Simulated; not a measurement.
Computed with an electronic-structure code, DFT r2SCAN, scalar-relativistic, plane waves, PAW. All cells share a 500 eV cutoff and Γ-centred k meshes spaced at most 0.3 Å⁻¹ (0.19 for metals, 2π included).

Temperature and zero-point effects are left out. Only the structures computed here compete, so a lower one can exist. For metals, differences of a few meV/atom aren't resolved. No run is spin-polarised.

14 distinct structures were compared, and 2 of them are shown here.

**Question.** Which of these relaxed structures of Sr is the lowest in energy?
A.

```cif
data_structure
_symmetry_space_group_name_H-M 'Fmmm'
_symmetry_Int_Tables_number 69
_cell_length_a 4.3676
_cell_length_b 7.0117
_cell_length_c 14.8607
_cell_angle_alpha 90.000
_cell_angle_beta 90.000
_cell_angle_gamma 90.000
_cell_volume 455.09
loop_
_atom_site_label
_atom_site_type_symbol
_atom_site_symmetry_multiplicity
_atom_site_Wyckoff_symbol
_atom_site_fract_x
_atom_site_fract_y
_atom_site_fract_z
_atom_site_occupancy
Sr1 Sr 8 i 0.50000 0.00000 0.36841 1
```

B.

```cif
data_structure
_symmetry_space_group_name_H-M 'Im-3m'
_symmetry_Int_Tables_number 229
_cell_length_a 4.8086
_cell_length_b 4.8086
_cell_length_c 4.8086
_cell_angle_alpha 90.000
_cell_angle_beta 90.000
_cell_angle_gamma 90.000
_cell_volume 111.18
loop_
_atom_site_label
_atom_site_type_symbol
_atom_site_symmetry_multiplicity
_atom_site_Wyckoff_symbol
_atom_site_fract_x
_atom_site_fract_y
_atom_site_fract_z
_atom_site_occupancy
Sr1 Sr 2 a 0.00000 0.00000 0.00000 1
```

**Answer.** B. The Im-3m (No. 229) one; the other lies 115 meV/atom higher.

Timing: 27 of the runs behind this (r2SCAN cell relaxation) took 16 s to 9.6 min of wall time each (median 81 s), on 1 to 4 threads of Arm Neoverse N1 or Arm Neoverse V1 (where recorded). Some hosts were shared, and the program was a development build.
